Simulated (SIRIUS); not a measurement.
# MgTe (Fm-3m) in SIRIUS: reference runs, part 4 of 4

SIRIUS 7.12.0.

## 8. Equation of state, PBEsol, 27.84 Å³/atom (volume scaled by 1.06)

The input, sirius.json:

```json
{
  "control": {
    "processing_unit": "cpu",
    "std_evp_solver_name": "lapack",
    "gen_evp_solver_name": "lapack",
    "verbosity": 2,
    "print_forces": false,
    "ortho_rf": true,
    "use_second_variation": true,
    "rmt_max": 3.0,
    "num_bands_to_print": 24,
    "save_wf": true
  },
  "parameters": {
    "electronic_structure_method": "full_potential_lapwlo",
    "xc_functionals": ["XC_GGA_X_PBE_SOL", "XC_GGA_C_PBE_SOL"],
    "core_relativity": "dirac",
    "valence_relativity": "iora",
    "num_fv_states": 24,
    "smearing": "fermi_dirac",
    "smearing_width": 0.0018374661,
    "pw_cutoff": 20,
    "gk_cutoff": 3.41,
    "lmax_apw": 10,
    "lmax_rho": 8,
    "lmax_pot": 8,
    "num_mag_dims": 0,
    "auto_rmt": 0,
    "ngridk": [8, 8, 8],
    "shiftk": [0, 0, 0],
    "num_dft_iter": 80,
    "energy_tol": 1e-07,
    "density_tol": 1e-05,
    "use_symmetry": true
  },
  "settings": {"tol_ne": 1e-10},
  "iterative_solver": {"type": "exact"},
  "mixer": {"type": "anderson", "beta": 0.5, "max_history": 8},
  "unit_cell": {
    "lattice_vectors": [[0.0, 5.7271783765, 5.7271783765], [5.7271783765, 0.0, 5.7271783765], [5.7271783765, 5.7271783765, 0.0]],
    "atom_types": ["Mg", "Te"],
    "atom_files": {"Mg": "Mg.json", "Te": "Te.json"},
    "atoms": {"Mg": [[0.0, 0.0, 0.0]], "Te": [[0.5, 0.5, 0.5]]}
  }
}
```

The input, Mg.json:

```json
{
  "name": "magnesium",
  "symbol": "Mg",
  "number": 12,
  "mass": 24.305,
  "rmin": 1e-06,
  "rmt": 2.29,
  "nrmt": 800,
  "rinf": 17.32,
  "core": "1s",
  "valence": [
    {"basis": [{"enu": -0.05, "dme": 0, "n": 0, "auto": 0}, {"enu": -0.05, "dme": 1, "n": 0, "auto": 0}]},
    {"l": 0, "n": 1, "basis": [{"enu": 0.05, "dme": 0, "n": 0, "auto": 0}]},
    {"l": 1, "n": 2, "basis": [{"enu": 0.05, "dme": 0, "n": 0, "auto": 0}]},
    {"l": 2, "n": 3, "basis": [{"enu": 0.05, "dme": 0, "n": 0, "auto": 0}]},
    {"l": 3, "n": 4, "basis": [{"enu": 0.05, "dme": 0, "n": 0, "auto": 0}]}
  ],
  "lo": [
    {"l": 0, "basis": [{"enu": 0.05, "dme": 0, "n": 0, "auto": 0}, {"enu": 0.05, "dme": 1, "n": 0, "auto": 0}]},
    {
      "l": 0,
      "basis": [{"enu": -2.6861, "dme": 0, "n": 2, "auto": 1}, {"enu": -2.6861, "dme": 1, "n": 2, "auto": 1}]
    },
    {
      "l": 0,
      "basis": [{"enu": -2.6861, "dme": 1, "n": 2, "auto": 1}, {"enu": 0.05, "dme": 0, "n": 0, "auto": 0}]
    },
    {"l": 0, "basis": [{"enu": 0.05, "dme": 0, "n": 0, "auto": 0}, {"enu": 3.101, "dme": 0, "n": 0, "auto": 0}]},
    {"l": 1, "basis": [{"enu": 0.05, "dme": 0, "n": 0, "auto": 0}, {"enu": 0.05, "dme": 1, "n": 0, "auto": 0}]},
    {
      "l": 1,
      "basis": [{"enu": -1.4916, "dme": 0, "n": 2, "auto": 1}, {"enu": -1.4916, "dme": 1, "n": 2, "auto": 1}]
    },
    {
      "l": 1,
      "basis": [{"enu": -1.4916, "dme": 1, "n": 2, "auto": 1}, {"enu": 0.05, "dme": 0, "n": 0, "auto": 0}]
    },
    {"l": 1, "basis": [{"enu": 0.05, "dme": 0, "n": 0, "auto": 0}, {"enu": 3.5587, "dme": 0, "n": 0, "auto": 0}]},
    {"l": 2, "basis": [{"enu": 0.05, "dme": 0, "n": 0, "auto": 0}, {"enu": 0.05, "dme": 1, "n": 0, "auto": 0}]},
    {"l": 2, "basis": [{"enu": 0.05, "dme": 1, "n": 0, "auto": 0}, {"enu": 0.05, "dme": 2, "n": 0, "auto": 0}]},
    {"l": 2, "basis": [{"enu": 0.05, "dme": 0, "n": 0, "auto": 0}, {"enu": 3.0248, "dme": 0, "n": 0, "auto": 0}]},
    {"l": 3, "basis": [{"enu": 0.05, "dme": 0, "n": 0, "auto": 0}, {"enu": 0.05, "dme": 1, "n": 0, "auto": 0}]}
  ],
  "free_atom": [... radial grid and density of the free atom, the start of the SCF ...]
}
```

The input, Te.json:

```json
{
  "name": "tellurium",
  "symbol": "Te",
  "number": 52,
  "mass": 127.6,
  "rmin": 1e-06,
  "rmt": 2.54,
  "nrmt": 800,
  "rinf": 14.28,
  "core": "1s2s2p3s3p3d",
  "valence": [
    {"basis": [{"enu": -0.05, "dme": 0, "n": 0, "auto": 0}, {"enu": -0.05, "dme": 1, "n": 0, "auto": 0}]},
    {"l": 0, "n": 1, "basis": [{"enu": -0.0691, "dme": 0, "n": 0, "auto": 0}]},
    {"l": 1, "n": 2, "basis": [{"enu": 0.05, "dme": 0, "n": 0, "auto": 0}]},
    {"l": 2, "n": 3, "basis": [{"enu": 0.05, "dme": 0, "n": 0, "auto": 0}]},
    {"l": 3, "n": 4, "basis": [{"enu": 0.05, "dme": 0, "n": 0, "auto": 0}]}
  ],
  "lo": [
    {
      "l": 0,
      "basis": [{"enu": -0.0691, "dme": 0, "n": 0, "auto": 0}, {"enu": -0.0691, "dme": 1, "n": 0, "auto": 0}]
    },
    {
      "l": 0,
      "basis": [{"enu": -5.7339, "dme": 0, "n": 4, "auto": 1}, {"enu": -5.7339, "dme": 1, "n": 4, "auto": 1}]
    },
    {
      "l": 0,
      "basis": [{"enu": -5.7339, "dme": 1, "n": 4, "auto": 1}, {"enu": -0.0691, "dme": 0, "n": 0, "auto": 0}]
    },
    {
      "l": 0,
      "basis": [{"enu": -0.0691, "dme": 0, "n": 0, "auto": 0}, {"enu": 2.4109, "dme": 0, "n": 0, "auto": 0}]
    },
    {"l": 1, "basis": [{"enu": 0.05, "dme": 0, "n": 0, "auto": 0}, {"enu": 0.05, "dme": 1, "n": 0, "auto": 0}]},
    {
      "l": 1,
      "basis": [{"enu": -3.916, "dme": 0, "n": 4, "auto": 1}, {"enu": -3.916, "dme": 1, "n": 4, "auto": 1}]
    },
    {"l": 1, "basis": [{"enu": -3.916, "dme": 1, "n": 4, "auto": 1}, {"enu": 0.05, "dme": 0, "n": 0, "auto": 0}]},
    {"l": 1, "basis": [{"enu": 0.05, "dme": 0, "n": 0, "auto": 0}, {"enu": 2.902, "dme": 0, "n": 0, "auto": 0}]},
    {"l": 2, "basis": [{"enu": 0.05, "dme": 0, "n": 0, "auto": 0}, {"enu": 0.05, "dme": 1, "n": 0, "auto": 0}]},
    {
      "l": 2,
      "basis": [{"enu": -1.2602, "dme": 0, "n": 4, "auto": 1}, {"enu": -1.2602, "dme": 1, "n": 4, "auto": 1}]
    },
    {
      "l": 2,
      "basis": [{"enu": -1.2602, "dme": 1, "n": 4, "auto": 1}, {"enu": 0.05, "dme": 0, "n": 0, "auto": 0}]
    },
    {"l": 2, "basis": [{"enu": 0.05, "dme": 0, "n": 0, "auto": 0}, {"enu": 3.274, "dme": 0, "n": 0, "auto": 0}]},
    {"l": 3, "basis": [{"enu": 0.05, "dme": 0, "n": 0, "auto": 0}, {"enu": 0.05, "dme": 1, "n": 0, "auto": 0}]},
    {"l": 3, "basis": [{"enu": 0.05, "dme": 0, "n": 0, "auto": 0}, {"enu": 2.747, "dme": 0, "n": 0, "auto": 0}]}
  ],
  "free_atom": [... radial grid and density of the free atom, the start of the SCF ...]
}
```

The input, sirius_start.json:

```json
{
  "control": {
    "processing_unit": "cpu",
    "std_evp_solver_name": "lapack",
    "gen_evp_solver_name": "lapack",
    "verbosity": 1,
    "print_forces": false,
    "ortho_rf": true,
    "use_second_variation": true,
    "rmt_max": 3.0,
    "num_bands_to_print": 24,
    "save_wf": false
  },
  "parameters": {
    "electronic_structure_method": "full_potential_lapwlo",
    "xc_functionals": ["XC_LDA_X", "XC_LDA_C_PW"],
    "core_relativity": "dirac",
    "valence_relativity": "iora",
    "num_fv_states": 24,
    "smearing": "fermi_dirac",
    "smearing_width": 0.0055123983,
    "pw_cutoff": 20,
    "gk_cutoff": 2.72,
    "lmax_apw": 10,
    "lmax_rho": 8,
    "lmax_pot": 8,
    "num_mag_dims": 0,
    "auto_rmt": 0,
    "ngridk": [3, 3, 3],
    "shiftk": [0, 0, 0],
    "num_dft_iter": 30,
    "energy_tol": 0.01,
    "density_tol": 0.05,
    "use_symmetry": true
  },
  "settings": {"tol_ne": 1e-10},
  "iterative_solver": {"type": "exact"},
  "mixer": {"type": "anderson", "beta": 0.5, "max_history": 8},
  "unit_cell": {
    "lattice_vectors": [[0.0, 5.7271783765, 5.7271783765], [5.7271783765, 0.0, 5.7271783765], [5.7271783765, 5.7271783765, 0.0]],
    "atom_types": ["Mg", "Te"],
    "atom_files": {"Mg": "Mg.json", "Te": "Te.json"},
    "atoms": {"Mg": [[0.0, 0.0, 0.0]], "Te": [[0.5, 0.5, 0.5]]}
  }
}
```

Command:

```sh
> OMP_NUM_THREADS=1 sirius.scf --input=sirius_start.json --output=start.json
> OMP_NUM_THREADS=1 sirius.scf --input=sirius.json --output=output.json --task=1
```

Run time: 57 s. Hardware: 1 thread of Arm Neoverse V1, shared host; peak memory 0.48 GiB.

Results (log left out):

```yaml
Free_energy: -190314.1892 eV
Band_gap_on_the_k_mesh: 0.41 eV, indirect (least direct gap 1.77 eV)
All_electrons_inside_the_program's_atomic_spheres: Te 49.87; Mg 10.44 (radii Mg 2.29, Te 2.54 bohr)
```

Caveat: spin-orbit coupling is left out, which moves the levels of the heavy elements.

## 9. Equation of state, PBEsol

Potentials or basis: all-electron FP-LAPW, apw+lo standard.

No new run: the results of the series are fitted here.

What came out:

| Property | Result |
| --- | --- |
| Equilibrium volume | 25.74 Å³/atom |
| Bulk modulus | 50 GPa |
| Pressure derivative of the bulk modulus | 4.3 (rough: it moves with the points fitted) |

Energy against volume, from the lowest point:
```
volume (Å³/atom)  energy (meV/atom)
          24.686               7.30
          25.211               1.94
          25.736               0.00
          26.262               1.60
          26.787               6.49
          27.312              13.75
          27.837              23.61
```
